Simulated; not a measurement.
# NaErS2 (R-3m): single point with PBE

Aim: the single point of NaErS2 with PBE.

Program: an electronic-structure code. These are calculated values, not measurements. Logs are shortened: lines on timing, memory, paths and dates and some standing lists are left out, and cuts for length are marked.

### 1 The crystal as given

It takes space group R-3m (No. 166, trigonal). Conventional cell: a = 3.933 Å, b = 3.933 Å, c = 19.800 Å, α = 90.00°, β = 90.00°, γ = 120.00°. Er (site symmetry -3m) has 6 S at 2.72 Å as nearest neighbours. Around S (site symmetry 3m) lie 3 Er at 2.72 Å and 3 Na at 2.90 Å. Na (site symmetry -3m) has 6 S at 2.90 Å as nearest neighbours.

### 2 Single point, PBE, collinear spin, ferromagnetic start

Contents of input.yaml:

```yaml
crystal:
  lattice:
    - [1.96655, 1.1353881719, 6.6001]
    - [-1.96655, 1.1353881719, 6.6001]
    - [0.0, -2.2707763437, 6.6001]
  atoms:
    - { symbol: Er, position: [0.0, 0.0, 0.0], spin: 3.0 }
    - { symbol: S, position: [0.74259, 0.74259, 0.74259] }
    - { symbol: S, position: [0.25741, 0.25741, 0.25741] }
    - { symbol: Na, position: [0.5, 0.5, 0.5] }
hamiltonian:
  xc: pbe
  pseudopotentials: { kind: paw }
magnetization:
  spin_polarized: true
kpoints:
  mp_grid: { grid: [8, 8, 8] }
scf:
  occupations: { method: gaussian, width: 0.011 }
output:
  forces: true
  stress: true
  eigenvalues: true
```

Potentials or basis: built-in PAW.

Run with:

```bash
$ dft run input.yaml --threads 2 --pin off --max-ram 5632MiB --backend cpu --events-out ev --progress --plain --runs-dir out
```

Log:

```text
Warning: where this run starts from atoms, the 4f shell of Er (site 0, from 0) starts with a moment of 2.52 μB, by Hund's first rule and in the place of the 3.00 μB that the deck gives it, the electrons of either spin spread evenly over its orbitals. The first iterations hold it so, then one of them chooses the order of the orbitals in the run's own bands; that SCF has its whole band count from the start. To start from spheres of the given moment, with no order chosen, type scf.initial_density.shell_occupations: []
Warning: RAYON_NUM_THREADS=2 ignored (pool sized by the plan → 2); use --threads N
basis.fft_grid_basis auto: the FFT boxes are laid along the combinations [[1, 0, -1], [0, 1, -1], [0, 0, 1]] of the cell's own vectors, 3.933, 3.933 and 6.980 Å long. The dense box has 27×27×48 points. Along the cell's own vectors, as sized, it would have 48×48×48, 3.16 times as many. Of the 12 symmetry operations that the crystal satisfies within crystal.symmetry.tolerance (time reversal apart; of a slab, those that keep its plane) the dense box along the cell's own vectors carries 12, and the one as laid loses 8 of those. basis.fft_grid_basis: typed keeps the cell's own vectors: state it where this run's energies or levels are differenced outside the engine with another run's, or held beside a run that keeps those vectors.
Engine: dft, aarch64-unknown-linux-gnu
Pseudopotentials: kind: paw
Pseudopotential: Er, paw, valence charge 22, recommended cutoff 420 eV (normal), Er.paw
Pseudopotential: S, paw, valence charge 6, recommended cutoff 420 eV (normal), S.paw
Pseudopotential: Na, paw, valence charge 9, recommended cutoff 420 eV (normal), Na.paw
Functional definition: PBE
  parameter kappa = 0.804
  parameter beta = 0.06672455060314922
  exchange = pbe_x(kappa = kappa, mu = beta*pi^2/3)
  correlation = pbe_c(beta = beta)
Crystal: 4 atoms, lattice volume = 88.420 Å³
Basis set: ecut = 420 eV, 1739 PW (Γ), FFT grids on a1−a3, a2−a3, a3, exchange–correlation on 54×54×96 points (8 copies of the dense FFT grid, shifted against one another)
Bands: 28, of which v1, the nominal top of the filled ones, is band 22 counted from 1 (21 counted from 0)
Symmetry: 12 space group operations
Space group: R-3m (ITA 166), of the structure as read, at distance tolerance 4.5e-5 Å
Magnetic group: BNS 166.97 (UNI 1327), of the structure as read, at distance tolerance 4.5e-5 Å
k-points: 65 of 512
Non-local potential: Er, projectors of the file, l = 0: 3, l = 1: 2, l = 2: 2, l = 3: 3
Non-local potential: S, projectors of the file, l = 0: 2, l = 1: 2, l = 2: 2
Non-local potential: Na, projectors of the file, l = 0: 3, l = 1: 2, l = 2: 1
PAW form: soft (Blöchl's): semilocal exchange-correlation on the pseudo side does not see the compensation charge
PAW one-centre angular grid: Er, 590 points (default); XC on 64 Gauss nodes
PAW one-centre angular grid: S, 110 points (default); XC on 64 Gauss nodes
PAW one-centre angular grid: Na, 110 points (default); XC on 64 Gauss nodes
Initial density: superposition of atomic densities (chi_scale 0.1, normalization cell, long waves kept (reshape's long-wave potential 0.02 eV rms))
Initial wavefunctions: pseudopotential atomic-orbital guess
Functional: x = pbe(κ = 0.804, μ = 0.2195149727645171), c = pbe(β = 0.06672455060314922)
SCF iter   1: F=—  HF=-15386.712928 eV  |F-HF|=—  |Δ(HF+E_count)|=         —  Δρ=2.38e-2 (↑2.37e-2 ↓2.38e-2)  dr2=3.38e0  dr2_m=1.32e-2  M=2.813 μB ∫|m|=2.813 μB  β_m=0.30  ethr=3.10e-3  ⟨swp⟩=6.0  Hψ=15103  notcnv=0
preconditioner: auto → Kerker (q_TF=auto, 2.419 Å⁻¹)  [metal: Δε(μ)=0.002 eV  Ē_g=13.511 eV  σ=0.011 eV  W_gap=0.09  n_scr=22 (ndim 8)  ℏωp=24.7 eV  f_vac=0.000  D(μ)=3.20/eV (n_scr^D=28)]
spin=Collinear: Kerker preconditioning applied to the charge; magnetization (m = ρ↑ − ρ↓) channel mixes plain (no charge-response kernel on spin).
SCF iter   2: F=—  HF=-15384.231506 eV  |F-HF|=—  |Δ(HF+E_count)|=    2.48e0  Δρ=1.53e-2 (↑1.53e-2 ↓1.39e-2)  dr2=1.43e0  dr2_m=1.62e-2  M=2.891 μB ∫|m|=2.891 μB  β_m=0.44  ethr=3.10e-3  ⟨swp⟩=3.0  Hψ=6731  notcnv=0  defer=190
SCF iter   3: F=—  HF=-15383.963979 eV  |F-HF|=—  |Δ(HF+E_count)|=   2.68e-1  Δρ=8.87e-3 (↑8.87e-3 ↓6.72e-3)  dr2=4.96e-1  dr2_m=6.62e-3  M=2.946 μB ∫|m|=2.947 μB  β_m=0.44  ethr=3.10e-3  ⟨swp⟩=2.6  Hψ=6441  notcnv=0  defer=201
SCF iter   4: F=—  HF=-15384.134647 eV  |F-HF|=—  |Δ(HF+E_count)|=   1.71e-1  Δρ=7.88e-3 (↑3.30e-3 ↓7.88e-3)  dr2=1.01e-1  dr2_m=9.10e-3  M=3.000 μB ∫|m|=3.006 μB  β_m=0.72  ethr=1.15e-3  ⟨swp⟩=3.0  Hψ=7133  notcnv=0  defer=201
SCF iter   5: F=—  HF=-15384.048114 eV  |F-HF|=—  |Δ(HF+E_count)|=         —  Δρ=4.33e-3 (↑1.38e-3 ↓4.33e-3)  dr2=2.13e-2  dr2_m=4.42e-3  M=3.000 μB ∫|m|=3.009 μB  β_m=0.72  ethr=2.36e-4  ⟨swp⟩=3.1  Hψ=8601  notcnv=0  defer=179
Mixer restart at iter 5: flushing history
SCF iter   6: F=—  HF=-15384.014428 eV  |F-HF|=—  |Δ(HF+E_count)|=   3.37e-2  Δρ=1.60e-3 (↑1.44e-3 ↓1.60e-3)  dr2=4.64e-3  dr2_m=1.29e-3  M=3.000 μB ∫|m|=3.008 μB  β_m=0.86  ethr=4.96e-5  ⟨swp⟩=3.0  Hψ=7662  notcnv=0  defer=179
[... 31 lines left out ...]
Mixer restart at iter 8: flushing history
SCF iter   9: F=—  HF=-15384.818161 eV  |F-HF|=—  |Δ(HF+E_count)|=         —  Δρ=1.08e-2 (↑5.46e-3 ↓1.08e-2)  dr2=2.04e-1  dr2_m=6.34e-3  M=3.000 μB ∫|m|=3.010 μB  β_m=0.86  ethr=1.09e-5  ⟨swp⟩=6.1  Hψ=32669  notcnv=0  defer=573
Mixer restart at iter 9: flushing history
SCF iter  10: F=—  HF=-15385.137428 eV  |F-HF|=—  |Δ(HF+E_count)|=   3.19e-1  Δρ=1.43e-2 (↑1.05e-2 ↓1.43e-2)  dr2=3.78e-1  dr2_m=4.07e-3  M=2.999 μB ∫|m|=3.005 μB  β_m=0.59  ethr=1.09e-5  ⟨swp⟩=5.5  Hψ=33117  notcnv=0  defer=617  recentre
SCF iter  11: F=—  HF=-15384.730411 eV  |F-HF|=—  |Δ(HF+E_count)|=   4.07e-1  Δρ=2.51e-3 (↑4.22e-4 ↓2.51e-3)  dr2=1.03e-2  dr2_m=1.05e-3  M=3.000 μB ∫|m|=3.008 μB  β_m=0.79  ethr=1.09e-5  ⟨swp⟩=5.3  Hψ=32898  notcnv=0  defer=485
SCF iter  12: F=—  HF=-15384.732323 eV  |F-HF|=—  |Δ(HF+E_count)|=   1.91e-3  Δρ=6.89e-4 (↑6.89e-4 ↓1.87e-4)  dr2=3.71e-4  dr2_m=1.17e-4  M=3.000 μB ∫|m|=3.006 μB  β_m=0.73  ethr=1.09e-5  ⟨swp⟩=3.5  Hψ=19836  notcnv=0  defer=615
SCF iter  13: F=—  HF=-15384.732162 eV  |F-HF|=—  |Δ(HF+E_count)|=   1.62e-4  Δρ=1.61e-4 (↑1.42e-4 ↓1.61e-4)  dr2=8.84e-5  dr2_m=1.19e-5  M=3.000 μB ∫|m|=3.006 μB  β_m=0.87  ethr=8.64e-7  ⟨swp⟩=2.5  Hψ=14299  notcnv=0  defer=615
SCF iter  14: F=—  HF=-15384.732247 eV  |F-HF|=—  |Δ(HF+E_count)|=   8.59e-5  Δρ=7.27e-5 (↑7.27e-5 ↓6.04e-5)  dr2=1.56e-5  dr2_m=1.79e-7  M=3.000 μB ∫|m|=3.007 μB  β_m=0.93  ethr=2.06e-7  ⟨swp⟩=2.1  Hψ=15042  notcnv=0  defer=615
SCF iter  15: F=—  HF=-15384.732246 eV  |F-HF|=—  |Δ(HF+E_count)|=   1.32e-6  Δρ=2.31e-5 (↑1.72e-5 ↓2.31e-5)  dr2=1.64e-6  dr2_m=2.30e-7  M=3.000 μB ∫|m|=3.007 μB  β_m=0.91  ethr=3.62e-8  ⟨swp⟩=2.0  Hψ=15011  notcnv=0  defer=615
SCF iter  16: F=—  HF=-15385.629340 eV  |F-HF|=—  |Δ(HF+E_count)|=         —  Δρ=1.61e-2 (↑7.48e-5 ↓1.61e-2)  dr2=2.94e-2  dr2_m=5.28e-2  M=3.000 μB ∫|m|=3.015 μB  β_m=1.00  ethr=3.82e-9  ⟨swp⟩=2.1  Hψ=13217  notcnv=0  defer=615
Mixer restart at iter 16: flushing history
SCF iter  17: F=—  HF=-15384.598630 eV  |F-HF|=—  |Δ(HF+E_count)|=    1.03e0  Δρ=1.43e-3 (↑6.93e-4 ↓1.43e-3)  dr2=1.79e-3  dr2_m=3.41e-4  M=3.000 μB ∫|m|=3.014 μB  β_m=0.91  ethr=1.16e-4  ⟨swp⟩=3.2  Hψ=15532  notcnv=0  defer=615
SCF iter  18: F=—  HF=-15384.600467 eV  |F-HF|=—  |Δ(HF+E_count)|=   1.84e-3  Δρ=6.40e-4 (↑5.02e-4 ↓6.40e-4)  dr2=4.20e-4  dr2_m=5.60e-5  M=3.000 μB ∫|m|=3.014 μB  β_m=0.94  ethr=4.16e-6  ⟨swp⟩=3.1  Hψ=19448  notcnv=0  defer=513
SCF iter  19: F=—  HF=-15384.601443 eV  |F-HF|=—  |Δ(HF+E_count)|=         —  Δρ=1.04e-3 (↑5.70e-4 ↓1.04e-3)  dr2=2.00e-3  dr2_m=5.47e-5  M=3.000 μB ∫|m|=3.014 μB  ethr=9.76e-7  ⟨swp⟩=3.0  Hψ=20729  notcnv=0  defer=512
Mixer restart at iter 19: flushing history
SCF iter  20: F=—  HF=-15384.732247 eV  |F-HF|=—  |Δ(HF+E_count)|=         —  Δρ=2.37e-5 (↑6.17e-6 ↓2.37e-5)  dr2=5.66e-7  dr2_m=1.02e-7  M=3.000 μB ∫|m|=3.007 μB  β_m=0.94  ethr=3.82e-9  ⟨swp⟩=6.8  Hψ=33821  notcnv=0  defer=507
SCF iter  21: F=—  HF=-15384.732247 eV  |F-HF|=—  |Δ(HF+E_count)|=   4.27e-7  Δρ=3.51e-5 (↑1.15e-5 ↓3.51e-5)  dr2=1.68e-6  dr2_m=1.35e-7  M=3.000 μB ∫|m|=3.007 μB  β_m=0.71  ethr=1.32e-9  ⟨swp⟩=2.3  Hψ=17055  notcnv=0  defer=507
SCF iter  22: F=—  HF=-15384.732247 eV  |F-HF|=—  |Δ(HF+E_count)|=   1.41e-7  Δρ=1.43e-5 (↑4.01e-6 ↓1.43e-5)  dr2=3.64e-7  dr2_m=4.67e-8  M=3.000 μB ∫|m|=3.007 μB  β_m=0.72  ethr=1.32e-9  ⟨swp⟩=2.4  Hψ=14733  notcnv=0  defer=507
SCF iter  23: F=—  HF=-15384.732247 eV  |F-HF|=—  |Δ(HF+E_count)|=   7.75e-8  Δρ=1.61e-5 (↑3.52e-6 ↓1.61e-5)  dr2=5.02e-7  dr2_m=3.96e-8  M=3.000 μB ∫|m|=3.007 μB  β_m=0.86  ethr=8.47e-10  ⟨swp⟩=2.0  Hψ=10671  notcnv=0  defer=507
SCF iter  24: F=—  HF=-15384.732247 eV  |F-HF|=—  |Δ(HF+E_count)|=   3.72e-7  Δρ=1.82e-5 (↑3.46e-6 ↓1.82e-5)  dr2=1.38e-7  dr2_m=5.75e-8  M=3.000 μB ∫|m|=3.007 μB  β_m=0.93  ethr=8.47e-10  ⟨swp⟩=2.9  Hψ=16876  notcnv=0  defer=507
SCF iter  25: F=—  HF=-15384.732247 eV  |F-HF|=—  |Δ(HF+E_count)|=   4.63e-7  Δρ=8.08e-6 (↑1.08e-6 ↓8.08e-6)  dr2=3.10e-8  dr2_m=1.22e-8  M=3.000 μB ∫|m|=3.007 μB  β_m=0.97  ethr=3.21e-10  ⟨swp⟩=2.0  Hψ=14559  notcnv=0  defer=507
SCF iter  26: F=—  HF=-15384.732247 eV  |F-HF|=—  |Δ(HF+E_count)|=   9.95e-8  Δρ=2.95e-6 (↑3.07e-7 ↓2.95e-6)  dr2=5.19e-9  dr2_m=1.63e-9  M=3.000 μB ∫|m|=3.007 μB  β_m=0.98  ethr=7.22e-11  ⟨swp⟩=2.2  Hψ=14638  notcnv=0  defer=507
SCF iter  27: F=-15384.732247 eV  HF=-15384.732247 eV  |F-HF|=3.92e-8  |Δ(HF+E_count)|=   2.36e-8  Δρ=6.24e-6 (↑2.38e-7 ↓6.24e-6)  dr2=3.36e-8  dr2_m=7.72e-9  M=3.000 μB ∫|m|=3.007 μB  ethr=1.21e-11  ⟨swp⟩=7.2  Hψ=38201  notcnv=0
SCF 2 converged in 27 iterations: F = -15384.732247 eV  dr2 = 3.36e-8
SCF converged after 27 iterations
Magnetization: 3.0000 μB (23.0000 up, 20.0000 down)
Absolute magnetization: 3.0018 μB (∫|ρ↑−ρ↓|, with the PAW one-centre terms)
Spin contamination: 0.0027 ħ² per cell (⟨S²⟩ above its minimum at these occupations)
Per-site moments (μB) at R_I (Å): [(2.8100727065465367, 1.123360308295046), (0.062396618915860534, 1.1233603082950465), (0.06239661891586069, 1.123360308295046), (0.002253250939309894, 1.1944506160679078)]
Free energy (F): -15384.732247 eV
Harris-Foulkes:  -15384.732247 eV  (|F-HF|=3.92e-8)
Internal energy: -15384.732247 eV  (E = F + TS)
E sigma→0 (E₀):  -15384.732247 eV
Fermi energy:    7.013933 eV
--- Per-component energies (eV) ---
  E_band       = -261.724136
  E_kinetic    = 720.923518
  E_local      = -6879.734381  (includes V_loc(G=0)·N_el)
  E_nonlocal   = 824.496923
  E_hartree    = 2849.715110
  E_xc         = -434.441770
  E_vxc        = -460.778837  (∫ρ·V_xc dr)
  E_paw        = -8581.799899  (= ΣΔE_a)
  E_vpaw       = -166.045574  (= ΣTr[D̂ρ^β])
  E_aug_tail   = -0.000028  (compensation charges beyond the density's cutoff)
  E_ewald      = -3883.891720
  E_smearing   = -0.000000  (= −TS)
  E_closure    = 0.000000  (closes the sum)
  Σ components = -15384.732247   (vs F -15384.732247, Δ=0.00e0)
--- Forces (eV/Å), atoms counted from 1 ---
  atom   1  Er     0.00000000     0.00000000     0.00000000
  atom   2  S     -0.02826579    -0.01631926    -0.01216407
  atom   3  S      0.02826579     0.01631926     0.01216407
  atom   4  Na     0.00000000     0.00000000     0.00000000
  max |Σ_I F_I| component: 1.73e-18 eV/Å
--- Stress (GPa, compression-positive) ---
        1.522649       0.172461      -0.174464
        0.172461       1.323508      -0.100727
       -0.174849      -0.100949       1.033425
  P = ⅓ Tr σ = 1.2932 GPa (12.932 kbar)
--- Band table (eV; the first three rows and the last of 300) ---
  k-point 0 ↑: bands = ["-43.6466", "-42.3089", "-16.2409", "-16.1232", "-16.0892", "-15.5658", "-15.5633", "-15.5616", "-4.9719", "-3.9690", "3.2907", "3.4658", "3.5275", "3.5797", "4.4170", "4.4329", "4.5012", "4.5177", "5.1677", "5.1754", "6.7241", "6.8722", "6.9061", "10.7015", "10.7088", "10.8256", "11.0593", "12.3453"]
  k-point 1 ↑: bands = ["-43.6465", "-42.3079", "-16.2331", "-16.1513", "-16.0997", "-15.5655", "-15.5652", "-15.5632", "-4.8488", "-3.9908", "3.4637", "3.4719", "3.5250", "3.5865", "4.4203", "4.4352", "4.4773", "4.5172", "4.9534", "5.2297", "6.1986", "6.6955", "6.7384", "10.5246", "11.0529", "11.1553", "11.5510", "12.2993"]
  k-point 2 ↑: bands = ["-43.6463", "-42.3056", "-16.2265", "-16.2121", "-16.1182", "-15.5722", "-15.5651", "-15.5646", "-4.5493", "-4.0289", "3.4728", "3.5194", "3.6010", "3.8566", "4.4089", "4.4328", "4.4584", "4.5379", "4.6643", "5.0758", "5.3073", "6.3694", "6.4342", "10.1453", "11.5896", "11.7881", "12.3040", "13.1814"]
  k-point 149 ↓: bands = ["-43.6459", "-41.0737", "-15.5681", "-15.5625", "-15.5611", "-15.3977", "-15.2493", "-15.2129", "-4.7374", "-4.0729", "4.2355", "4.9689", "5.3220", "5.3236", "5.6619", "5.7176", "5.7858", "5.9840", "6.4908", "6.7274", "7.2906", "7.4953", "7.6224", "10.9003", "10.9844", "10.9907", "12.6306", "13.3032"]
```

Run time: 2 min. Hardware: 2 threads of Arm Neoverse V1, shared host; peak memory 0.9 GiB.

Results:

- Free energy: -15384.7322 eV
- Pressure: 1.3 GPa
- Band gap on the k mesh: 0.22 eV, indirect (least direct gap 0.47 eV)
- Net moment: 3.00 μB per cell
- Absolute moment: 3.00 μB per cell
- Site moments: Er +2.81; S +0.06; Na +0.00 μB

Caveat: the magnetic or orbital state may not be the lowest; spin-orbit coupling is left out, which moves the levels of the heavy elements; without U or exact exchange the f levels are misplaced, which can close gaps and shift moments and volumes.
